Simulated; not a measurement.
Crystal: NbIr.

```xyz
2
Lattice="2.8503 0.0000 0.0000 0.0000 2.8503 0.0000 0.0000 0.0000 3.8610" Properties=species:S:1:pos:R:3 pbc="T T T"
Ir    0.0000    0.0000    0.0000
Nb    1.4252    1.4252    1.9305
```

Base run:

| Quantity | Value |
| --- | --- |
| Program | unnamed code |
| Functional | PBE |
| Potentials or basis | built-in PAW |
| Cutoff | 300 eV |
| Density cutoff | 1200 eV |
| k mesh | 9 × 9 × 7 |
| Occupations | fermi-dirac, width 0.05 eV |
| Spin | no spin polarisation |

Its results: band gap on the k mesh none (metal or under the smearing width); pressure 5.7 GPa.

The run is repeated on the same cell with these changes: cutoff from 300 eV to 420 eV (not typed: the program's choice for these potentials); k mesh from 9 × 9 × 7 to 3 × 3 × 3. What comes out?

Band gap on the k mesh none (metal or under the smearing width); pressure 6.4 GPa.

Caveats: some runs use coarse meshes; the pressure holds a Pulay correction of +10.1 GPa for the finite cutoff (some runs); the cutoff lies under the one recommended for these potentials (some runs).

Of two timed runs behind this (PBE single point; inputs of 2 atoms), the shorter took 0.38 s of wall time and the longer 0.81 s, on 2 threads of Arm Neoverse V1. The hosts were shared with other jobs. The program was a development build.
